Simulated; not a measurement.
## Relaxing BaAlGe

Theory: DFT PBE, scalar-relativistic, plane waves, PAW. Run with 420 eV cutoff, 12×12×8 k-mesh, Gaussian smearing of 0.10 eV, no spin polarisation.

What was changed: relaxed at 3 GPa.

Input:

```yaml
crystal:
  lattice:
    - [4.3412633535, 0.0, 0.0]
    - [-2.1706316767, 3.7596443486, 0.0]
    - [0.0, 0.0, 5.1252469436]
  atoms:
    - { symbol: Ba, position: [0.0, 0.0, 0.0] }
    - { symbol: Al, position: [0.6666666667, 0.3333333333, 0.5] }
    - { symbol: Ge, position: [0.3333333333, 0.6666666667, 0.5] }
basis:
  ecutwfc: 420
kpoints:
  mp_grid: { grid: [12, 12, 8] }
hamiltonian:
  xc: pbe
scf:
  occupations: { method: gaussian, width: 0.1 }
output:
  forces: true
  stress: true
  eigenvalues: true
relax:
  adjacent_minimum: "off"
  f_tol: 0.008
  max_steps: 50
  cell: { stress_tol: 0.08, p_target: 3.0 }
```

F is the free energy. Steps run on the plane waves of an earlier cell, but the last one, and at times one on the way, on a freshly chosen basis, so a repeated geometry can differ a little in energy. The relaxation lowers the enthalpy F + PV at the target pressure, so F itself can rise.

Steps:

```csv
step,F − F(1) (eV),largest force component (eV/Å),V (Å³/atom),P (GPa)
1,0.0000,0.000,27.884,1.36
2,0.0368,0.000,26.951,3.07
3,0.0350,0.000,26.984,3.00
4,0.0352,0.000,26.984,3.00
```

Relaxed structure:

```yaml
crystal:
  lattice:
    - [4.31398, 0.00000, 0.00000]
    - [-2.15699, 3.73601, 0.00000]
    - [0.00000, 0.00000, 5.02281]
  atoms:
    - { symbol: Ba, position: [0.00000, 0.00000, 0.00000] }
    - { symbol: Al, position: [0.66667, 0.33333, 0.50000] }
    - { symbol: Ge, position: [0.33333, 0.66667, 0.50000] }
```

It takes space group P-6m2 (No. 187, hexagonal). The conventional cell has a = 4.314 Å, b = 4.314 Å, c = 5.023 Å, α = 90.00°, β = 90.00°, γ = 120.00°. Around Ba (site symmetry -6m2) lie 6 Ge at 3.54 Å and 6 Al at 3.54 Å. Al (site symmetry -6m2) is surrounded by 3 Ge at 2.49 Å. Ge (site symmetry -6m2) is surrounded by 3 Al at 2.49 Å.

The run converged. The run took roughly 70 core-seconds.